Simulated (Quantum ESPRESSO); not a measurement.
# NbW (Cmmm) in Quantum ESPRESSO: a series of runs, part 2 of 2

Quantum ESPRESSO 7.5.

## (3) Phonons, LDA

File pw.in:

```
&CONTROL
  calculation = 'scf'
  prefix = 'pwscf'
  outdir = './tmp'
  pseudo_dir = './pseudo'
  tprnfor = .true.
  tstress = .true.
  disk_io = 'low'
/
&SYSTEM
  ibrav = 0
  celldm(1) = 8
  nat = 2
  ntyp = 2
  ecutwfc = 56
  ecutrho = 448
  nbnd = 21
  occupations = 'smearing'
  smearing = 'mp'
  degauss = 0.00999582
/
&ELECTRONS
  conv_thr = 4d-10
  electron_maxstep = 120
  mixing_beta = 0.5
/
ATOMIC_SPECIES
W    183.8400 w_lda_v1.2.uspp.F.UPF
Nb    92.9064 nb_lda_v1.uspp.F.UPF
CELL_PARAMETERS alat
  0.3820622885574  -0.5370665091851   0.0000000000000
  0.3820622885574   0.5370665091851   0.0000000000000
  0.0000000000000   0.0000000000000   1.0862369375169
ATOMIC_POSITIONS crystal
W      0.5000000000    0.5000000000    0.5000000000
Nb     0.0000000000    0.0000000000    0.0000000000
K_POINTS automatic
8 8 5 0 0 0
```

File relax.in:

```
&CONTROL
  calculation = 'vc-relax'
  prefix = 'pwscf'
  outdir = './tmp'
  pseudo_dir = './pseudo'
  tprnfor = .true.
  tstress = .true.
  disk_io = 'low'
  nstep = 40
  forc_conv_thr = 0.0001
  etot_conv_thr = 1d-06
/
&SYSTEM
  ibrav = 0
  celldm(1) = 8
  nat = 2
  ntyp = 2
  ecutwfc = 56
  ecutrho = 448
  nbnd = 21
  occupations = 'smearing'
  smearing = 'mp'
  degauss = 0.00999582
/
&ELECTRONS
  conv_thr = 4d-10
  electron_maxstep = 120
  mixing_beta = 0.5
/
&IONS
  ion_dynamics = 'bfgs'
/
&CELL
  cell_dynamics = 'bfgs'
  press = 0
  press_conv_thr = 0.2
/
ATOMIC_SPECIES
W    183.8400 w_lda_v1.2.uspp.F.UPF
Nb    92.9064 nb_lda_v1.uspp.F.UPF
CELL_PARAMETERS alat
  0.3820622885574  -0.5370665091851   0.0000000000000
  0.3820622885574   0.5370665091851   0.0000000000000
  0.0000000000000   0.0000000000000   1.0862369375169
ATOMIC_POSITIONS crystal
W      0.5000000000    0.5000000000    0.5000000000
Nb     0.0000000000    0.0000000000    0.0000000000
K_POINTS automatic
8 8 5 0 0 0
```

File scf2.in:

```
&CONTROL
  calculation = 'scf'
  prefix = 'pwscf'
  outdir = './tmp'
  pseudo_dir = './pseudo'
  tprnfor = .true.
  tstress = .true.
  disk_io = 'low'
/
&SYSTEM
  ibrav = 0
  celldm(1) = 8
  nat = 2
  ntyp = 2
  ecutwfc = 56
  ecutrho = 448
  nbnd = 21
  occupations = 'smearing'
  smearing = 'mp'
  degauss = 0.00999582
/
&ELECTRONS
  conv_thr = 1d-13
  electron_maxstep = 120
  mixing_beta = 0.5
  startingpot = 'file'
  startingwfc = 'file'
/
ATOMIC_SPECIES
W    183.8400 w_lda_v1.2.uspp.F.UPF
Nb    92.9064 nb_lda_v1.uspp.F.UPF
CELL_PARAMETERS alat
  0.3769637591906  -0.5292707860748   0.0000000000000
  0.3769637591906   0.5292707860748   0.0000000000000
  0.0000000000000   0.0000000000000   1.0678578884722
ATOMIC_POSITIONS crystal
W      0.5000000000    0.5000000000    0.5000000000
Nb     0.0000000000    0.0000000000    0.0000000000
K_POINTS automatic
8 8 5 0 0 0
```

File ph.in:

```
phonons of NbW
&INPUTPH
  prefix = 'pwscf'
  outdir = './tmp'
  tr2_ph = 1d-18
  fildyn = 'dyn'
  niter_ph = 90
  alpha_mix(1) = 0.4
/
0.0000000000 0.0000000000 0.0000000000
```

File dynmat.in:

```
&INPUT
  fildyn = 'dyn'
  asr = 'crystal'
  filout = 'dynmat.disp'
  fileig = 'dynmat.eig'
/
```

Potentials or basis: GBRV 1.5 LDA.

Run with:

```bash
$ OMP_NUM_THREADS=1 pw.x -in pw.in > pw.out
$ OMP_NUM_THREADS=1 pw.x -in relax.in > relax.out
$ OMP_NUM_THREADS=1 pw.x -in scf2.in > scf2.out
$ OMP_NUM_THREADS=1 ph.x -in ph.in > ph.out
$ OMP_NUM_THREADS=1 dynmat.x -in dynmat.in > dynmat.out
```

pw.out:

```text
This program is part of the open-source Quantum ESPRESSO suite
     for quantum simulation of materials; please cite
[... 9 lines left out ...]
     --------------------
     sticks:   dense  smooth     PW     G-vecs:    dense   smooth      PW
     Sum         937     471    155                36523    12955    2409

     Using Slab Decomposition

     bravais-lattice index     =            0
     lattice parameter (alat)  =       8.0000  a.u.
     unit-cell volume          =     228.2374 (a.u.)^3
     number of atoms/cell      =            2
     number of atomic types    =            2
     number of electrons       =        27.00
     number of Kohn-Sham states=           21
     kinetic-energy cutoff     =      56.0000  Ry
     charge density cutoff     =     448.0000  Ry
     scf convergence threshold =      4.0E-10
     mixing beta               =       0.5000
     number of iterations used =            8  plain     mixing
     Exchange-correlation= SLA  PZ   NOGX NOGC
                           (   1   1   0   0   0   0   0)

     celldm(1)=   8.000000  celldm(2)=   0.000000  celldm(3)=   0.000000
     celldm(4)=   0.000000  celldm(5)=   0.000000  celldm(6)=   0.000000

     crystal axes: (cart. coord. in units of alat)
               a(1) = (   0.382062  -0.537067   0.000000 )
               a(2) = (   0.382062   0.537067   0.000000 )
               a(3) = (   0.000000   0.000000   1.086237 )

     reciprocal axes: (cart. coord. in units 2 pi/alat)
               b(1) = (  1.308687 -0.930983  0.000000 )
               b(2) = (  1.308687  0.930983 -0.000000 )
               b(3) = ( -0.000000  0.000000  0.920609 )

     PseudoPot. # 1 for W  read from file:
     w_lda_v1.2.uspp.F.UPF
     Pseudo is Ultrasoft + core correction, Zval = 14.0
     Generated by new atomic code, or converted to UPF format
     Using radial grid of  923 points,  8 beta functions with:
                l(1) =   0
                l(2) =   0
                l(3) =   0
                l(4) =   1
                l(5) =   1
                l(6) =   2
                l(7) =   2
                l(8) =   3
     Q(r) pseudized with  6 coefficients,  rinner =    1.350   1.350   1.350
                                                       1.350   1.350   1.350
                                                       1.350

     PseudoPot. # 2 for Nb read from file:
     nb_lda_v1.uspp.F.UPF
     Pseudo is Ultrasoft + core correction, Zval = 13.0
     Generated by new atomic code, or converted to UPF format
     Using radial grid of  887 points,  6 beta functions with:
                l(1) =   0
                l(2) =   0
                l(3) =   1
                l(4) =   1
                l(5) =   2
                l(6) =   2
     Q(r) pseudized with  6 coefficients,  rinner =    1.000   1.000   1.000
                                                       1.000   1.000

     atomic species   valence    mass     pseudopotential
     W                14.00   183.84000     W ( 1.00)
     Nb               13.00    92.90640     Nb( 1.00)

      8 Sym. Ops., with inversion, found

   Cartesian axes

     site n.     atom                  positions (alat units)
         1        W      tau(   1) = (   0.3820623   0.0000000   0.5431185  )
         2        Nb     tau(   2) = (   0.0000000   0.0000000   0.0000000  )

     number of k points=    63  Methfessel-Paxton smearing, width (Ry)=  0.0100
                       cart. coord. in units 2pi/alat
        k(    1) = (   0.0000000   0.0000000   0.0000000), wk =   0.0062500
        k(    2) = (   0.0000000   0.0000000   0.1841219), wk =   0.0125000
        k(    3) = (   0.0000000   0.0000000   0.3682438), wk =   0.0125000
        k(    4) = (   0.1635859   0.1163729   0.0000000), wk =   0.0250000
        k(    5) = (   0.1635859   0.1163729   0.1841219), wk =   0.0500000
        k(    6) = (   0.1635859   0.1163729   0.3682438), wk =   0.0500000
[... 55 lines left out ...]
        k(   62) = (  -1.3086871   0.0000000   0.1841219), wk =   0.0125000
        k(   63) = (  -1.3086871   0.0000000   0.3682438), wk =   0.0125000

     Dense  grid:    36523 G-vectors     FFT dimensions: (  36,  36,  60)

     Smooth grid:    12955 G-vectors     FFT dimensions: (  25,  25,  45)

     Initial potential from superposition of free atoms

     starting charge      26.8976, renormalised to      27.0000

     negative rho (up, down):  6.145E-02 0.000E+00
     Starting wfcs are   26 randomized atomic wfcs

     Self-consistent Calculation

     iteration #  1     ecut=    56.00 Ry     beta= 0.50
     Davidson diagonalization with overlap
     ethr =  1.00E-02,  avg # of iterations =  2.5

     negative rho (up, down):  6.379E-02 0.000E+00

     total energy              =    -277.19513089 Ry
     estimated scf accuracy    <       0.34075511 Ry

     iteration #  2     ecut=    56.00 Ry     beta= 0.50
     Davidson diagonalization with overlap
     ethr =  1.26E-03,  avg # of iterations =  2.5
[... 69 lines left out ...]
     iteration # 10     ecut=    56.00 Ry     beta= 0.50
     Davidson diagonalization with overlap
     ethr =  7.21E-12,  avg # of iterations =  1.7

     negative rho (up, down):  6.585E-02 0.000E+00

     End of self-consistent calculation

          k = 0.0000 0.0000 0.0000 (  1605 PWs)   bands (ev):

   -53.9162 -34.5434 -18.1791 -17.7986 -17.6063 -10.6567 -10.1231  -9.8945
    11.9750  15.1061  17.1817  19.4170  19.4547  19.5254  21.4120  22.3228
    22.4699  22.9600  23.6187  26.0838  31.3370

          k = 0.0000 0.0000 0.1841 (  1615 PWs)   bands (ev):

   -53.9162 -34.5443 -18.1644 -17.7977 -17.6063 -10.6905 -10.1269  -9.8944
    12.3691  15.2197  17.3286  19.1811  19.3602  19.9409  20.3512  22.1207
    22.4625  22.8620  23.4727  25.0431  32.4936
[... 361 lines left out ...]
          k =-1.3087 0.0000 0.3682 (  1614 PWs)   bands (ev):

   -53.8230 -34.2639 -18.5298 -18.1850 -17.9772 -11.3120 -10.7198 -10.4571
    15.6885  16.2211  16.4680  18.0395  18.9959  20.5128  21.0662  21.7149
    25.4085  26.0953  26.6699  28.2941  29.6052

     the Fermi energy is    19.5970 ev

!    total energy              =    -277.33363330 Ry
     estimated scf accuracy    <          2.3E-11 Ry
     smearing contrib. (-TS)   =       0.00003898 Ry
     internal energy E=F+TS    =    -277.33367228 Ry

     The total energy is F=E-TS. E is the sum of the following terms:
     one-electron contribution =     -31.69971037 Ry
     hartree contribution      =      30.89831333 Ry
     xc contribution           =     -59.35630980 Ry
     ewald contribution        =    -217.17596544 Ry

     convergence has been achieved in  10 iterations

     negative rho (up, down):  6.585E-02 0.000E+00

     Forces acting on atoms (cartesian axes, Ry/au):

     atom    1 type  1   force =     0.00000000    0.00000000    0.00000000
     atom    2 type  2   force =     0.00000000    0.00000000    0.00000000

     Total force =     0.000000     Total SCF correction =     0.000000

     Computing stress (Cartesian axis) and pressure

     negative rho (up, down):  6.585E-02 0.000E+00
          total   stress  (Ry/bohr**3)                   (kbar)     P=     -107.90
  -0.00072130  -0.00000000   0.00000000         -106.11       -0.00        0.00
  -0.00000000  -0.00074493   0.00000000           -0.00     -109.58        0.00
   0.00000000   0.00000000  -0.00073425            0.00        0.00     -108.01

=------------------------------------------------------------------------------=
   JOB DONE.
=------------------------------------------------------------------------------=
```

scf2.out:

```text
This program is part of the open-source Quantum ESPRESSO suite
     for quantum simulation of materials; please cite
[... 9 lines left out ...]
     --------------------
     sticks:   dense  smooth     PW     G-vecs:    dense   smooth      PW
     Sum         913     455    151                34985    12391    2313
[... 589 lines left out ...]
  -0.00000243  -0.00000000   0.00000000           -0.36       -0.00        0.00
  -0.00000000  -0.00000140   0.00000000           -0.00       -0.21        0.00
   0.00000000   0.00000000  -0.00000190            0.00        0.00       -0.28

=------------------------------------------------------------------------------=
   JOB DONE.
=------------------------------------------------------------------------------=
```

Wall time 15 min (1 thread of Arm Neoverse V1, shared host); peak memory 0.32 GiB.

What came out:

| Item | Value |
| --- | --- |
| Free energy | -3773.3680 eV |
| Relaxed volume | 16.16 Å³/atom |
| Relaxed cell | a = 2.751 Å, b = 2.751 Å, c = 4.521 Å, α = 90.00°, β = 90.00°, γ = 109.08° |
| Space group after relaxing (to 0.05 Å) | Cmmm (No. 65) |
| Pressure after relaxing | 0.0 GPa |
| Band gap on the k mesh | none (metal or under the smearing width) |
| Highest phonon frequency at Γ | 240 cm⁻¹ |

The path:
| step | energy change (eV) | largest force (eV/Å) | pressure (GPa) | volume (Å³) |
| --- | --- | --- | --- | --- |
| 1 | 0.0000 | 0.0000 | -10.79 | 33.82 |
| 2 | -0.0488 | 0.0000 | 2.77 | 31.99 |
| 3 | -0.0518 | 0.0000 | -0.17 | 32.35 |
| 4 | -0.0518 | 0.0000 | -0.01 | 32.33 |
| 5 | -0.0518 | 0.0000 | 0.06 | 32.32 |
| 6 | -0.0518 | 0.0000 | 0.03 | 32.32 |
| 7 | -0.0518 | 0.0000 | 0.00 | 32.33 |
| 8 | -0.0518 | 0.0000 | 0.00 | 32.33 |

Final structure:
```
W Nb
1.0
     1.59585   -2.24062    0.00000
     1.59585    2.24062    0.00000
     0.00000    0.00000    4.52069
W Nb
1 1
Direct
  0.50000 0.50000 0.50000
  0.00000 0.00000 0.00000
```

Phonon frequencies in cm⁻¹ (negative: imaginary):
```tsv
q point	frequencies
(0.000, 0.000, 0.000)	-6 -6 -6 166 183 240
```

Optical modes at Γ, degenerate ones joined:
```
cm⁻¹  components  symmetry  active in
 166           1       B3u         IR
 183           1       B2u         IR
 240           1       B1u         IR
```

Caveat: the mesh is thin for the phonons of a metal.
